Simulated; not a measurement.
AgCl: stiffness from a series of strains

```
CELL_PARAMETERS angstrom
0.00000 2.77315 2.77315
2.77315 0.00000 2.77315
2.77315 2.77315 0.00000
ATOMIC_POSITIONS crystal
Ag 0.50000 0.50000 0.50000
Cl 0.00000 0.00000 0.00000
```

Atom numbers follow the list: Ag1, Cl2.

The cell is COD entry 9011666, as deposited and not checked against the literature; nothing was relaxed.

The calculation used DFT, PBE, all-electron LAPW, scalar-relativistic.

The runs use a Γ-centred 8×8×8 k mesh, Fermi–Dirac smearing of 0.02 eV, basis error target 0.5 meV/atom, no spin polarisation.

The strain is applied along the Cartesian axes of the cell as listed (the other components stay zero). Fractional coordinates are held (clamped ions).

σ is the change of stress from the unstrained cell, whose pressure is 1.61 GPa (positive in compression); in σ tension is positive, so slopes are stress–strain coefficients at that pressure.

Only quantities that a quadratic follows smoothly over the whole series are listed; rougher ones are left out.

```tsv
εzz	σzz (GPa)	σxx (GPa)
-0.0300	-2.48	-1.38
-0.0100	-0.72	-0.43
0.0000	0.00	0.00
0.0100	0.63	0.40
0.0200	1.18	0.78
0.0300	1.65	1.13
```

**Question.** Fit the series and read off the stiffness at zero strain.

**Answer.** Least-squares fits y = p0 + p1 x + p2 x² to the rows give σzz (GPa): p1 = 68.6, p2 = -460; σxx (GPa): p1 = 41.8, p2 = -140. So C11 = 69 GPa and C12 = 42 GPa, which gives B = (C11 + 2 C12)/3 = 51 GPa.

**Question.** One run, at εzz = -0.0200, is withheld. Predict its row.

**Answer.** The fits give -1.56, -0.89; the run gave -1.54, -0.89.

Cost: 7 timed runs behind this (inputs of 2 atoms) needed 10 to 14 s of wall time each (median 13 s), on one thread of Arm Neoverse V2. Launch command: `dft run input.yaml --threads 1 --pin off --max-ram 3072MiB --backend cpu --events-out ev --progress --plain --runs-dir out`. The hosts were shared with other jobs. The program was a development build.
